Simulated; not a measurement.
**LaC6N9: a single-point run**

Aim: the field gradients at the nuclei of LaC6N9, from a sound single-point run.

Method: DFT, PBE, plane-wave PAW, default files, scalar-relativistic.

### Step 1. The starting structure

It takes space group Cmcm (No. 63, orthorhombic). The conventional cell has a = 5.582 Å, b = 8.185 Å, c = 7.247 Å, α = 90.00°, β = 90.00°, γ = 90.00°. La (site symmetry m2m) has 9 N at 1.80 to 2.03 Å as nearest neighbours. C (site symmetry m) is surrounded by 2 N at 0.82 to 0.91 Å. C (site symmetry 1) is surrounded by 2 N at 0.82 to 0.91 Å. Around N (site symmetry 1) lie 1 C at 0.82 Å. N (site symmetry m2m) is surrounded by 2 C at 0.91 Å. N (site symmetry m) is surrounded by 1 C at 0.82 Å. Around N (site symmetry m) lie 2 C at 0.91 Å.

As a file:

```
La C N
1.0
     2.79080   -4.09259    0.00000
     2.79080    4.09259    0.00000
     0.00000    0.00000    7.24668
La C N
2 12 18
Direct
  0.71541 0.28459 0.25000
  0.28459 0.71541 0.75000
  0.72553 0.55678 0.75000
  0.99685 0.28701 0.94912
  0.00315 0.71299 0.44912
  0.27447 0.44322 0.25000
  0.55678 0.72553 0.25000
  0.44322 0.27447 0.75000
  0.28701 0.99685 0.44912
  0.71299 0.00315 0.94912
  0.99685 0.28701 0.55088
  0.00315 0.71299 0.05088
  0.71299 0.00315 0.55088
  0.28701 0.99685 0.05088
  0.13973 0.41170 0.90395
  0.86027 0.58830 0.40395
  0.52908 0.47092 0.75000
  0.47092 0.52908 0.25000
  0.90119 0.64491 0.75000
  0.09881 0.35509 0.25000
  0.64491 0.90119 0.25000
  0.35509 0.09881 0.75000
  0.15913 0.84087 0.50853
  0.84087 0.15913 0.00853
  0.84087 0.15913 0.49147
  0.15913 0.84087 0.99147
  0.41170 0.13973 0.40395
  0.58830 0.86027 0.90395
  0.13973 0.41170 0.59605
  0.86027 0.58830 0.09605
  0.58830 0.86027 0.59605
  0.41170 0.13973 0.09605
```

### Step 2. The run

File input.yaml:

```yaml
crystal:
  lattice:
    - [2.79079619, -4.09258562, 0.0]
    - [2.79079619, 4.09258562, 0.0]
    - [0.0, 0.0, 7.24667654]
  atoms:
    - { symbol: La, position: [0.71541268, 0.28458732, 0.25] }
    - { symbol: La, position: [0.28458732, 0.71541268, 0.75] }
    - { symbol: C, position: [0.72553452, 0.55678215, 0.75] }
    - { symbol: C, position: [0.9968536, 0.28701333, 0.94911901] }
    - { symbol: C, position: [0.0031464, 0.71298667, 0.44911901] }
    - { symbol: C, position: [0.27446548, 0.44321785, 0.25] }
    - { symbol: C, position: [0.55678215, 0.72553452, 0.25] }
    - { symbol: C, position: [0.44321785, 0.27446548, 0.75] }
    - { symbol: C, position: [0.28701333, 0.9968536, 0.44911901] }
    - { symbol: C, position: [0.71298667, 0.0031464, 0.94911901] }
    - { symbol: C, position: [0.9968536, 0.28701333, 0.55088099] }
    - { symbol: C, position: [0.0031464, 0.71298667, 0.05088099] }
    - { symbol: C, position: [0.71298667, 0.0031464, 0.55088099] }
    - { symbol: C, position: [0.28701333, 0.9968536, 0.05088099] }
    - { symbol: "N", position: [0.13973432, 0.41169701, 0.90394879] }
    - { symbol: "N", position: [0.86026568, 0.58830299, 0.40394879] }
    - { symbol: "N", position: [0.52907522, 0.47092478, 0.75] }
    - { symbol: "N", position: [0.47092478, 0.52907522, 0.25] }
    - { symbol: "N", position: [0.90118525, 0.64491118, 0.75] }
    - { symbol: "N", position: [0.09881475, 0.35508882, 0.25] }
    - { symbol: "N", position: [0.64491118, 0.90118525, 0.25] }
    - { symbol: "N", position: [0.35508882, 0.09881475, 0.75] }
    - { symbol: "N", position: [0.15913307, 0.84086693, 0.50852966] }
    - { symbol: "N", position: [0.84086693, 0.15913307, 0.00852966] }
    - { symbol: "N", position: [0.84086693, 0.15913307, 0.49147034] }
    - { symbol: "N", position: [0.15913307, 0.84086693, 0.99147034] }
    - { symbol: "N", position: [0.41169701, 0.13973432, 0.40394879] }
    - { symbol: "N", position: [0.58830299, 0.86026568, 0.90394879] }
    - { symbol: "N", position: [0.13973432, 0.41169701, 0.59605121] }
    - { symbol: "N", position: [0.86026568, 0.58830299, 0.09605121] }
    - { symbol: "N", position: [0.58830299, 0.86026568, 0.59605121] }
    - { symbol: "N", position: [0.41169701, 0.13973432, 0.09605121] }
kpoints:
  mp_grid: { grid: [4, 4, 3] }
scf:
  occupations: { method: fermi_dirac, width: 0.02 }
  max_iter: 100
hamiltonian:
  xc: pbe
  pseudopotentials: { kind: paw }
output:
  forces: true
  stress: true
  populations: true
  efg:
    quadrupole_moments_barn: { La: 0.206, "N": 0.02044 }
    contact_densities: true
```

The run is started by

```console
dft run input.yaml --threads 1 --pin off --max-ram 3072MiB --backend cpu --events-out ev --progress --plain --runs-dir out
```

What happens when this is run?

This run ends as converged, with warnings (gradients without spin orbit). It gives a pressure of 945 GPa and a largest force of 118.3 eV/Å, which is large; a structure far from rest gives such values too, whatever the setting.

The structure is squeezed far below its natural size. The shortest distance in the input is 0.82 Å, between atoms 6 (C) and 20 (N).

Fix: use the intended lattice or bond lengths.

Cost: of two timed runs behind this (inputs of 32 atoms), the shorter needed 56 s of wall time and the longer 1.9 min, on one thread of Arm Neoverse V1. The hosts were shared with other jobs. The program was a development build.
